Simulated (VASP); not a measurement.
# LaH3 (Fm-3m) in VASP: settings compared

The runs below take LaH3 through single point, relaxation of cell and atoms, with PBE, r2SCAN, LAK, r2SCAN+rVV10.

Everything below comes from runs of VASP 6.6.1. Logs are shortened: lines on timing, memory, paths and dates and some standing lists are left out, and cuts for length are marked.

### 1 The structure

Symmetry: Fm-3m, No. 225, cubic system. The conventional cell has a = 5.573 Å, b = 5.573 Å, c = 5.573 Å, α = 90.00°, β = 90.00°, γ = 90.00°. La (site symmetry m-3m) is surrounded by 8 H at 2.41 Å. Around H (site symmetry -43m) lie 4 La at 2.41 Å and 4 H at 2.41 Å. Around H (site symmetry m-3m) lie 8 H at 2.41 Å.

The cell comes from a database or a generator and needn't be the stable form of this composition.

### 2 Single point, PBE

The input, INCAR:

```
SYSTEM = LaH3
PREC     = Accurate       ! precision mode
ENCUT    = 350            ! plane-wave cutoff, eV
EDIFF    = 1E-6           ! SCF threshold, eV
ISMEAR   = 0              ! smearing method
SIGMA    = 0.02           ! smearing width, eV
LREAL    = .FALSE.        ! projectors in reciprocal space
LASPH    = .TRUE.         ! aspherical terms in the spheres
NELM     = 80             ! most SCF steps
ALGO     = Fast           ! electronic algorithm
ISIF     = 2              ! what is computed and relaxed
LWAVE    = .FALSE.        ! write WAVECAR
LCHARG   = .FALSE.        ! write CHGCAR
GGA      = PE             ! functional
NBANDS   = 15             ! bands
```

The input, KPOINTS:

```
Automatic mesh
0
G
  4 4 4
  0 0 0
```

The input, POSCAR:

```
LaH3
1.0
    0.0000000000      2.7864794500      2.7864794500
    2.7864794500      0.0000000000      2.7864794500
    2.7864794500      2.7864794500      0.0000000000
La H
1 3
Direct
    0.0000000000      0.0000000000      0.0000000000
    0.2500000000      0.2500000000      0.2500000000
    0.7500000000      0.7500000000      0.7500000000
    0.5000000000      0.5000000000      0.5000000000
```

Potentials or basis: VASP PAW PBE potentials, release 64 (La_GW, H_GW).

Launch:

```console
$ cat potpaw_PBE.64/La_GW/POTCAR potpaw_PBE.64/H_GW/POTCAR > POTCAR
$ mpirun -np 1 vasp_std > vasp.out
```

OUTCAR:

```text
SYSTEM = LaH3
   PREC = Accurate
   ENCUT = 350
   EDIFF = 1E-6
   ISMEAR = 0
   LREAL = .FALSE.
   LASPH = .TRUE.
   NELM = 80
   ISIF = 2
   GGA = PE

 ion  position               nearest neighbor table
   1  0.000  0.000  0.000-
   2  0.250  0.250  0.250-
   3  0.750  0.750  0.750-
   4  0.500  0.500  0.500-

  LATTYP: Found a face centered cubic cell.
 ALAT       =     5.5729589000

  Lattice vectors:

 A1 = (   0.0000000000,   2.7864794500,   2.7864794500)
 A2 = (   2.7864794500,   0.0000000000,   2.7864794500)
 A3 = (   2.7864794500,   2.7864794500,   0.0000000000)

Analysis of symmetry for initial positions (statically):
=====================================================================
 Subroutine PRICEL returns:
 Original cell was already a primitive cell.

 Routine SETGRP: Setting up the symmetry group for a
 face centered cubic supercell.

 Subroutine GETGRP returns: Found 48 space group operations
 (whereof 48 operations were pure point group operations)
 out of a pool of 48 trial point group operations.

The static configuration has the point symmetry O_h .

Analysis of symmetry for dynamics (positions and initial velocities):
=====================================================================
 Subroutine PRICEL returns:
 Original cell was already a primitive cell.

 Routine SETGRP: Setting up the symmetry group for a
 face centered cubic supercell.

 Subroutine GETGRP returns: Found 48 space group operations
 (whereof 48 operations were pure point group operations)
 out of a pool of 48 trial point group operations.

The dynamic configuration has the point symmetry O_h .

 Subroutine INISYM returns: Found 48 space group operations
 (whereof 48 operations are pure point group operations),
 and found     1 'primitive' translations

----------------------------------------------------------------------------------------

                                     Primitive cell

  volume of cell :      43.2711

  direct lattice vectors                    reciprocal lattice vectors
     0.000000000  2.786479450  2.786479450    -0.179437892  0.179437892  0.179437892
     2.786479450  0.000000000  2.786479450     0.179437892 -0.179437892  0.179437892
     2.786479450  2.786479450  0.000000000     0.179437892  0.179437892 -0.179437892

  length of vectors
     3.940677029  3.940677029  3.940677029     0.310795547  0.310795547  0.310795547
[... 80 lines left out ...]
   NUPDOWN=      -1.0000    fix difference up-down
   EMIN   =  10.00;   EMAX   =-10.00  energy-range for DOS
   EFERMI =   0.00;   METHOD = LEGACY
   ISMEAR =     0;   SIGMA  =   0.02  broadening in eV -4-tet -1-fermi 0-gaus
   EFERMI_NEDOS =   21; number of points for ismear=-14 and -15
   IALGO  =     68    algorithm
   IMIX   =      4    mixing-type and parameters
     AMIX     =   0.40;   BMIX     =  1.00
     AMIX_MAG =   1.60;   BMIX_MAG =  1.00
  volume/ion in A,a.u.               =      10.82        73.00
  Fermi-wavevector in a.u.,A,eV,Ry     =   1.123876  2.123817 17.185477  1.263097
  Thomas-Fermi vector in A             =   2.260545
   LORBIT       =      0    0 simple, 1 ext, 2 COOP (PROOUT), +10 PAW based schemes
   GGA     = PE    functional components
   LHFCALC =     F    Hartree Fock is set to
   AEXX    =    0.0000 exact exchange contribution
   IVDW    =     0    specifies the selected vdW correction
   LEPSILON=     F    determine dielectric tensor
   LRPA    =     F    only Hartree local field effects (RPA)
 non-spin polarized calculation
 RMM-DIIS sequential band-by-band and
 Gauss-broadening in eV      SIGMA  =   0.02
  energy-cutoff  :      350.00
  volume of cell :       43.27
 maximum number of plane-waves:       649
   NGX = 13   NGY = 13   NGZ = 13

 number of electron      13.9999997 magnetization

 Free energy of the ion-electron system (eV)
  ---------------------------------------------------
  ext. energy  EPLUGINS =         0.00000000
  ---------------------------------------------------
  free energy    TOTEN  =       -17.04564811 eV

  energy without entropy =      -17.04492030  energy(sigma->0) =      -17.04528421

 E-fermi :   8.5166     XC(G=0): -10.1677

 val. band max:        6.9459803463   @ k =   0.2500   0.0000   0.0000
 cond. band min:       8.5329142046   @ k =   0.5000   0.0000   0.0000
 fundamental gap:      1.5869338584
 Fermi energy:         8.5166458780

 k-point     1 :       0.0000    0.0000    0.0000
  band No.  band energies     occupation
      1     -25.0484      2.00000
      2      -8.2863      2.00000
      3      -8.2863      2.00000
      4      -8.2863      2.00000
      5       0.3007      2.00000
      6       5.3184      2.00000
      7       8.6860      0.00000
      8       8.6860      0.00000
      9       8.6860      0.00000
     10       8.7273      0.00000
     11       9.5216      0.00000
     12       9.5216      0.00000
     13       9.5216      0.00000
     14      11.1648      0.00000
[... 113 lines left out ...]
      2      -9.0288      2.00000
      3      -9.0288      2.00000
      4      -8.6697      2.00000
      5       3.5818      2.00000
      6       3.9140      2.00000
      7       3.9140      2.00000
      8       8.7761      0.00000
      9       9.6409      0.00000
     10       9.6409      0.00000
     11       9.9095      0.00000
     12       9.9640      0.00000
     13       9.9827      0.00000
     14       9.9827      0.00000
     15      10.8032      0.00000

------------------------ aborting loop because EDIFF is reached ----------------------------------------

  FORCE on cell =-STRESS in cart. coord.  units (eV):
  Direction    XX          YY          ZZ          XY          YZ          ZX
  --------------------------------------------------------------------------------------
  -------------------------------------------------------------------------------------
  Total       -0.5872837     -0.5872837     -0.5872837     -0.0000000      0.0000000     -0.0000000
  in kB      -21.7450780    -21.7450780    -21.7450780     -0.0000000      0.0000000     -0.0000000
  external PRESSURE =     -21.7450780 kB  Pullay stress =       0.0000000 kB

 VOLUME and BASIS-vectors are now :
 -----------------------------------------------------------------------------
  energy-cutoff  :      350.00
  volume of cell :       43.27
      direct lattice vectors                 reciprocal lattice vectors
     0.000000000  2.786479450  2.786479450    -0.179437892  0.179437892  0.179437892
     2.786479450  0.000000000  2.786479450     0.179437892 -0.179437892  0.179437892
     2.786479450  2.786479450  0.000000000     0.179437892  0.179437892 -0.179437892

 POSITION                                       TOTAL-FORCE (eV/Angst)
 -----------------------------------------------------------------------------------
      0.00000      0.00000      0.00000         0.000000      0.000000      0.000000
      1.39324      1.39324      1.39324         0.000000      0.000000      0.000000
      4.17972      4.17972      4.17972        -0.000000     -0.000000     -0.000000
      2.78648      2.78648      2.78648         0.000000      0.000000      0.000000
 -----------------------------------------------------------------------------------
    total drift:                               -0.000000     -0.000000     -0.000000

  FREE ENERGIE OF THE ION-ELECTRON SYSTEM (eV)
  ---------------------------------------------------
  free  energy   TOTEN  =       -17.0456481070 eV

  energy  without entropy=      -17.0449203049  energy(sigma->0) =      -17.04528421
```

Run time: 11 s. Hardware: 1 thread of Intel Xeon 6975P-C (Granite Rapids), shared host; peak memory 0.13 GiB.

Results:

```yaml
Free_energy: -17.0456 eV
Band_gap_on_the_k_mesh: none (metal or under the smearing width)
```

Levels at points of the mesh, in eV from the Fermi level:
| k point | band 4 | band 5 | band 6 | band 7 | band 8 | band 9 | band 10 | band 11 |
| --- | --- | --- | --- | --- | --- | --- | --- | --- |
| (0.00, 0.00, 0.00) | -16.80 | -8.22 | -3.20 | 0.17 | 0.17 | 0.17 | 0.21 | 1.00 |
| (0.50, 0.00, 0.00) | -16.93 | -6.21 | -4.23 | -2.37 | 0.02 | 0.02 | 1.09 | 1.09 |
| (0.50, 0.50, 0.00) | -17.15 | -5.79 | -5.61 | -3.30 | 1.08 | 1.08 | 1.19 | 1.40 |

Caveat: the k mesh is coarse (spacing up to 0.49 Å⁻¹), so the values aren't converged; the cutoff is under 1.25 times the usual one of these potentials, so pressure, stress and relaxed cells hold a basis-set (Pulay) error. Spin-orbit coupling is left out, which matters for the levels of La.

### 3 Relaxation of cell and atoms, r2SCAN

The input, INCAR:

```
SYSTEM = LaH3
PREC = Accurate
ENCUT = 600
EDIFF = 1E-6
ISMEAR = 0
SIGMA = 0.05
LREAL = .FALSE.
LASPH = .TRUE.
NELM = 100
ALGO = Normal
ISIF = 3
LWAVE = .FALSE.
LCHARG = .FALSE.
METAGGA = R2SCAN
LMIXTAU = .TRUE.
IBRION = 2
NSW = 60
EDIFFG = -0.01
```

The input, KPOINTS:

```
Automatic mesh
0
G
  8 8 8
  0 0 0
```

POSCAR is that of step 2.

Potentials or basis: VASP PAW PBE potentials, release 64 (La, H).

Launch:

```console
$ cat potpaw_PBE.64/La/POTCAR potpaw_PBE.64/H/POTCAR > POTCAR
$ mpirun -np 1 vasp_std > vasp.out
```

It took 86 s on 1 thread of Intel Xeon 6975P-C (Granite Rapids), shared host; peak memory 0.21 GiB.

The run converged. Its results:

```yaml
Free_energy: -42.8506 eV
Relaxed_volume: 10.79 Å³/atom
Relaxed_cell: a = 3.937 Å, b = 3.937 Å, c = 3.937 Å, α = 60.00°, β = 60.00°, γ = 60.00°
Space_group_after_relaxing_to_0.05_Å: Fm-3m (No. 225)
Energy_gained_by_relaxing: 0.0 meV/atom
Ionic_steps: 2
Pressure_after_relaxing: -0.1 GPa
Band_gap_on_the_k_mesh: 0.15 eV, indirect (least direct gap 0.28 eV)
```

Step by step:
| step | energy change (eV) | largest force (eV/Å) | pressure (GPa) | volume (Å³) |
| --- | --- | --- | --- | --- |
| 1 | 0.0000 | 0.0000 | -0.25 | 43.27 |
| 2 | -0.0001 | 0.0000 | -0.05 | 43.16 |

Final structure:
```cif
data_structure
_symmetry_space_group_name_H-M 'P 1'
_symmetry_Int_Tables_number 1
_cell_length_a 3.9374
_cell_length_b 3.9374
_cell_length_c 3.9374
_cell_angle_alpha 60.000
_cell_angle_beta 60.000
_cell_angle_gamma 60.000
_cell_volume 43.16
loop_
_atom_site_label
_atom_site_type_symbol
_atom_site_fract_x
_atom_site_fract_y
_atom_site_fract_z
_atom_site_occupancy
La1 La 0.00000 0.00000 0.00000 1
H1 H 0.25000 0.25000 0.25000 1
H2 H 0.75000 0.75000 0.75000 1
H3 H 0.50000 0.50000 0.50000 1
```

Levels at points of the mesh, in eV from the valence-band top:
```
           k point  band 4  band 5  band 6  band 7  band 8  band 9  band 10  band 11
(0.00, 0.00, 0.00)  -17.67   -8.60   -3.59    0.00    0.28    0.28     0.28     1.29
(0.50, 0.00, 0.00)  -17.79   -6.59   -4.62   -2.64    0.15    0.15     1.41     1.41
(0.50, 0.50, 0.00)  -18.01   -6.21   -5.88   -3.68    1.39    1.39     1.53     1.71
```

Caveat: the PAW data sets were made with another functional, which shifts forces and pressure a little; spin-orbit coupling is left out, which moves the levels of the heavy elements. A k mesh can miss the band edges.

### 4 Relaxation of cell and atoms, LAK

The input, INCAR:

```
PREC     = Accurate       # precision mode
ENCUT    = 600            # plane-wave cutoff, eV
EDIFF    = 1E-7           # SCF threshold, eV
ISMEAR   = 0              # smearing method
SIGMA    = 0.05           # smearing width, eV
LREAL    = F              # projectors in reciprocal space
LASPH    = T              # aspherical terms in the spheres
NELM     = 80             # most SCF steps
ALGO     = Normal         # electronic algorithm
ISIF     = 3              # what is computed and relaxed
LWAVE    = F              # write WAVECAR
LCHARG   = F              # write CHGCAR
METAGGA  = LAK            # meta-GGA
LMIXTAU  = T            
IBRION   = 2              # ionic algorithm
NSW      = 60             # ionic steps
EDIFFG   = -0.005         # ionic threshold
```

The input, KPOINTS:

```
regular mesh
0
Gamma
  8 8 8
```

POSCAR is that of step 3.

Launch:

```console
$ cat potpaw_PBE.64/La/POTCAR potpaw_PBE.64/H/POTCAR > POTCAR
$ mpirun -np 1 vasp_std > vasp.out
```

Run time: 2.9 min. Hardware: 1 thread of Intel Xeon 6975P-C (Granite Rapids), shared host; peak memory 0.21 GiB.

It converged, with:

| Quantity | Value |
| --- | --- |
| Free energy | 22.5649 eV |
| Relaxed volume | 11.21 Å³/atom |
| Relaxed cell | a = 3.988 Å, b = 3.988 Å, c = 3.988 Å, α = 60.00°, β = 60.00°, γ = 60.00° |
| Space group after relaxing (to 0.05 Å) | Fm-3m (No. 225) |
| Energy gained by relaxing | 3.6 meV/atom |
| Ionic steps | 3 |
| Pressure after relaxing | 0.0 GPa |
| Band gap on the k mesh | 0.48 eV, indirect (least direct gap 0.62 eV) |

The path:
| step | energy change (eV) | largest force (eV/Å) | pressure (GPa) | volume (Å³) |
| --- | --- | --- | --- | --- |
| 1 | 0.0000 | 0.0000 | 2.98 | 43.27 |
| 2 | -0.0139 | 0.0000 | 0.55 | 44.54 |
| 3 | -0.0144 | 0.0000 | 0.00 | 44.86 |

Final structure:
```
La H
1.0
     0.00000    2.82013    2.82013
     2.82013    0.00000    2.82013
     2.82013    2.82013    0.00000
La H
1 3
Direct
  0.00000 0.00000 0.00000
  0.25000 0.25000 0.25000
  0.75000 0.75000 0.75000
  0.50000 0.50000 0.50000
```

Levels at points of the mesh, in eV from the valence-band top:
| k point | band 3 | band 4 | band 5 | band 6 | band 7 | band 8 | band 9 | band 10 | band 11 |
| --- | --- | --- | --- | --- | --- | --- | --- | --- | --- |
| (0.00, 0.00, 0.00) | -17.76 | -17.76 | -8.26 | -3.43 | 0.00 | 0.62 | 0.62 | 0.62 | 1.61 |
| (0.50, 0.00, 0.00) | -17.87 | -17.87 | -6.28 | -4.56 | -2.47 | 0.48 | 0.48 | 1.74 | 1.74 |
| (0.50, 0.50, 0.00) | -18.05 | -18.05 | -5.91 | -5.52 | -3.68 | 1.73 | 1.73 | 1.86 | 2.00 |

Caveat: the PAW data sets were made with another functional, which shifts forces and pressure a little; spin-orbit coupling is left out, which moves the levels of the heavy elements.

### 5 Relaxation of cell and atoms, r2SCAN+rVV10

The input, INCAR:

```
  ALGO = Normal
  BPARAM = 11.95
  CPARAM = 0.0093
  EDIFF = 1E-7
  EDIFFG = -0.01
  ENCUT = 600
  IBRION = 2
  ISIF = 3
  ISMEAR = 0
  IVDW_NL = 2
  LASPH = T
  LCHARG = F
  LMIXTAU = T
  LREAL = F
  LUSE_VDW = T
  LWAVE = F
  METAGGA = R2SCAN
  NELM = 100
  NSW = 60
  PREC = Accurate
  SIGMA = 0.05
```

The input, KPOINTS:

```
k-points
0
Gamma
  8 8 8
```

POSCAR is that of step 4.

Launch:

```console
$ cat potpaw_PBE.64/La/POTCAR potpaw_PBE.64/H/POTCAR > POTCAR
$ mpirun -np 1 vasp_std > vasp.out
```

Wall time 4.3 min (1 thread of Intel Xeon 6975P-C (Granite Rapids), shared host); peak memory 0.32 GiB.

The run converged. Its results:

| Property | Result |
| --- | --- |
| Free energy | -42.6229 eV |
| Relaxed volume | 10.70 Å³/atom |
| Relaxed cell | a = 3.926 Å, b = 3.926 Å, c = 3.926 Å, α = 60.00°, β = 60.00°, γ = 60.00° |
| Space group after relaxing (to 0.05 Å) | Fm-3m (No. 225) |
| Energy gained by relaxing | 0.3 meV/atom |
| Ionic steps | 3 |
| Pressure after relaxing | 0.0 GPa |
| Band gap on the k mesh | 0.10 eV, indirect (least direct gap 0.25 eV) |

Step by step:
| step | energy change (eV) | largest force (eV/Å) | pressure (GPa) | volume (Å³) |
| --- | --- | --- | --- | --- |
| 1 | 0.0000 | 0.0000 | -0.89 | 43.27 |
| 2 | -0.0012 | 0.0000 | -0.18 | 42.90 |
| 3 | -0.0013 | 0.0000 | 0.00 | 42.80 |

Final structure:
```yaml
crystal:
  lattice:
    - [0.00000, 2.77640, 2.77640]
    - [2.77640, 0.00000, 2.77640]
    - [2.77640, 2.77640, 0.00000]
  atoms:
    - { symbol: La, position: [0.00000, 0.00000, 0.00000] }
    - { symbol: H, position: [0.25000, 0.25000, 0.25000] }
    - { symbol: H, position: [0.75000, 0.75000, 0.75000] }
    - { symbol: H, position: [0.50000, 0.50000, 0.50000] }
```

Levels at points of the mesh, in eV from the valence-band top:
| k point | band 4 | band 5 | band 6 | band 7 | band 8 | band 9 | band 10 | band 11 |
| --- | --- | --- | --- | --- | --- | --- | --- | --- |
| (0.00, 0.00, 0.00) | -17.63 | -8.67 | -3.62 | 0.00 | 0.25 | 0.25 | 0.25 | 1.30 |
| (0.50, 0.00, 0.00) | -17.76 | -6.65 | -4.63 | -2.67 | 0.10 | 0.10 | 1.42 | 1.42 |
| (0.50, 0.50, 0.00) | -17.99 | -6.28 | -5.96 | -3.67 | 1.40 | 1.40 | 1.54 | 1.73 |

Caveat: the PAW data sets were made with another functional, which shifts forces and pressure a little; spin-orbit coupling is left out, which moves the levels of the heavy elements. r2SCAN opens gaps a little over a GGA but as a rule still falls short of measured ones.

### 6 Overview

```tsv
task	level	potentials or basis	cell	k mesh	cutoff (eV)	smearing	mesh quality	gap on the mesh (eV)	pressure (GPa)	relaxed volume (Å³/atom)
single point	PBE	VASP PAW PBE potentials, release 64 (La_GW, H_GW)	as given	4 × 4 × 4	350	gaussian 0.02 eV	coarse	none	-	-
relaxation of cell and atoms	r2SCAN	VASP PAW PBE potentials, release 64 (La, H)	relaxed	8 × 8 × 8	600	gaussian 0.05 eV	not flagged	0.15	-0.1	10.79
relaxation of cell and atoms	LAK	VASP PAW PBE potentials, release 64 (La, H)	relaxed	8 × 8 × 8	600	gaussian 0.05 eV	not flagged	0.48	0.0	11.21
relaxation of cell and atoms	r2SCAN+rVV10	VASP PAW PBE potentials, release 64 (La, H)	relaxed	8 × 8 × 8	600	gaussian 0.05 eV	not flagged	0.10	0.0	10.70
```

Alike in all rows: no spin polarisation.

Caveats: some runs use coarse meshes; the PAW data sets were made with another functional, which shifts forces and pressure a little (some runs); spin-orbit coupling is left out, which moves the levels of the heavy elements (some runs); the cutoff is under 1.25 times the usual one of these potentials, so pressure, stress and relaxed cells hold a basis-set (Pulay) error (some runs).

Total energies depend on the potentials used, so only differences within one code and one set of settings carry meaning.
